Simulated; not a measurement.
# Defect calculation, host WS₂

Computed with an electronic-structure code, DFT PBE, scalar-relativistic, plane waves, PAW. Settings: 420 eV cutoff, 2×2×2 k-mesh, Gaussian smearing of 0.01 eV, collinear spin.

Host crystal, relaxed:

```
CELL_PARAMETERS angstrom
3.18778 0.00000 0.00000
-1.59389 2.76069 0.00000
0.00000 0.00000 14.87128
ATOMIC_POSITIONS crystal
W 0.33333 0.66667 0.25000
W 0.66667 0.33333 0.75000
S 0.33333 0.66667 0.64435
S 0.66667 0.33333 0.14435
S 0.33333 0.66667 0.85565
S 0.66667 0.33333 0.35565
```

Supercell of 42 atoms, rows in host cell vectors: -2 1 0; -1 -3 0; 0 0 1. Atoms relax at the host's cell, keeping the symmetry that the supercell leaves at the site. The cell is small, so energies carry finite-size errors of tenths of an eV. The host's Kohn–Sham gap is 1.63 eV. Atoms are taken from and returned to the elements' standard states. Charged cells are corrected for image charges with the computed static dielectric tensor (mean 8.8) and aligned with the host's potential at far atoms (alignment terms reach 0.16 eV). No band-filling term is added, and the Fermi level counts from the host's valence band top.

Spin-orbit coupling is left out, which matters for the bands and energies of heavy elements.

The defect is a foreign atom on a W site at (0.333, 0.667, 0.250) of the host cell.

```tsv
charge	E_f at the valence band top (eV)	over the neutral state (eV)	moment (μB)	largest move (Å)	atoms near the site
0	1.81	0.00	1.00	0.10	6 S at 2.32 Å
-1	3.11	1.30	2.00	0.09	6 S at 2.33 Å
```

Among the charges computed the stable one is 0 at the valence band top, changing to -1 at 1.30 eV. In charge 0, -1 the cell has partly filled bands: a level of the defect may be part filled, the carrier may sit in the host's bands, or levels may cross between the k points, so transitions that involve it are doubtful.

**Question.** Which element is it? Judge by the nearest distance in charge 0 and covalent radii.
A. Hf
B. Mn
C. Re
D. Ta
E. Zr

**Answer.** B. The nearest neighbour is S at 2.32 Å, and the summed covalent radii with S are 2.80 Å for Hf, 2.44 Å for Mn, 2.56 Å for Re, 2.75 Å for Ta, 2.80 Å for Zr, so Mn fits best. Bonds can miss such sums by a tenth of an ångström or more.

Timing: 6 of the runs behind this took 3.5 s to 6.5 min of wall time each (median 61 s), on 1 to 10 threads of Arm Neoverse V1 or Intel Xeon Platinum 8259CL (Skylake/Cascade Lake), where recorded. Of these: PBE single point, 21 s on 4 threads; PBE relaxation (2 runs), 4.7 to 6.5 min each on 4 threads. Launch command of the longest: `dft run input.yaml --threads 4 --pin off --max-ram 6144MiB --backend cpu --events-out ev --progress --plain --runs-dir out`. Each time covers all that its run computed. Some machines were shared, so the times are rough. The program was a development build.
